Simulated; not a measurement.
# Ra: levels with and without spin–orbit coupling

```xyz
1
Lattice="-2.5740 2.5740 2.5740 2.5740 -2.5740 2.5740 2.5740 2.5740 -2.5740" Properties=species:S:1:pos:R:3 pbc="T T T"
Ra    0.0000    0.0000    0.0000
```

The cell is COD entry 1509139, as deposited and not checked against the literature; nothing was relaxed.

Levels of theory: DFT, PBE, all-electron LAPW, scalar-relativistic; DFT, PBE, all-electron LAPW, Dirac equation with spin-orbit coupling.

Sampling and basis: a Γ-centred 11×11×11 k mesh, Fermi–Dirac smearing of 0.03 eV, basis error target 0.25 meV/atom, no spin polarisation.

Levels between -4 and 1 eV, each run counted from its own valence-band top where it has a gap, else its Fermi level. Scalar levels are listed once for both spins; with the coupling every spinor state is counted. Levels near the edges of the range can cross them.

Task: At P (0.250, 0.250, 0.250) the scalar-relativistic levels are 0.72 (×3). What are they with spin–orbit coupling?

Result: 0.28 (×2), 0.93 (×4).

Timing: of two timed runs behind this, the shorter needed 14 s of wall time and the longer 56 s, on one thread (processor not recorded). The program was a development build.
